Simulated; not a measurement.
Level of theory: DFT PBE, scalar-relativistic, plane waves, PAW. All cells share a 420 eV cutoff and Γ-centred k meshes spaced at most about 0.3 Å⁻¹ (about 0.25 or finer for metals, 2π included). No spin polarisation.

Each guess is relaxed in cell and atoms at zero pressure, on a coarse mesh first where it starts far from rest and then on a converged one. The steps can't lower the symmetry of the start, but it can rise. Energies are static (0 K, no zero-point motion).

Two unrelaxed guesses for Ti3AlC2:

Guess 1.

```
Ti Al C
1.0
     4.57383    0.00000    0.00000
    -2.28691    3.96105    0.00000
     0.00000    0.00000    4.97848
Ti Al C
3 1 2
Direct
  0.42522 0.00000 0.50000
  0.00000 0.42522 0.50000
  0.57478 0.57478 0.50000
  0.00000 0.00000 0.00000
  0.00000 0.00000 0.30322
  0.00000 0.00000 0.69678
```

Guess 2.

```
Ti Al C
1.0
     2.28650   -2.55683    0.00000
     2.28650    2.55683    0.00000
     0.00000    0.00000    7.14804
Ti Al C
3 1 2
Direct
  0.00000 0.00000 0.72213
  0.00000 0.00000 0.27787
  0.50000 0.50000 0.00000
  0.00000 0.00000 0.00000
  0.50000 0.00000 0.00000
  0.00000 0.50000 0.00000
```

**Question.** Where do they end, and which end is lower?

**Answer.** Guess 1 ends lower, by 0.45 eV/atom. Guess 1: P-62m at 15.0 Å³/atom → P6/mmm at 16.4 Å³/atom; Guess 2: Cmmm at 13.9 Å³/atom → P4/mmm at 19.4 Å³/atom. Counting C atoms around Al and Ti (those within 1.25 times the shortest such distance or 1.15 times the sum of covalent radii; the shortest distance is added where it is long for a bond; a slash parts the counts of unlike sites), the end of guess 1 has Ti 4, Al 2 and the end of guess 2 has Ti 4/4 from 3.3 Å, Al 4. The end of guess 1 holds C–C pairs (shortest 1.38 Å); in the end of guess 2 the shortest C–C distance is 2.87 Å. End of guess 1. Conventional cell: a = 4.761 Å, c = 5.020 Å. Around Ti lie 4 Ti at 2.38 Å and 4 C at 2.48 Å; Al is surrounded by 2 C at 1.82 Å; C is surrounded by 1 C at 1.38 Å, 1 Al at 1.82 Å and 6 Ti at 2.48 Å. End of guess 2. Conventional cell: a = 4.061 Å, c = 7.068 Å. Around Ti on a site of symmetry 4mm lie 1 Ti at 1.94 Å and 1 Al at 2.57 Å; around Al lie 4 C at 2.03 Å, 2 Ti at 2.57 Å and 4 Ti at 2.87 Å; C has 2 Al at 2.03 Å and 2 Ti at 2.03 Å; 1 more site not described.

Ends held by symmetry can be saddle points. Neither end is the lowest form computed: that has the MAX phase (312) type, space group P6_3/mmc (No. 194), is reached from a cell as deposited in COD and lies 1.52 eV/atom below the better end. Even the lowest of the cells shown lies +0.74 eV/atom against the elements. Some types were kept out of the candidates beforehand, so the set may lack a known form.
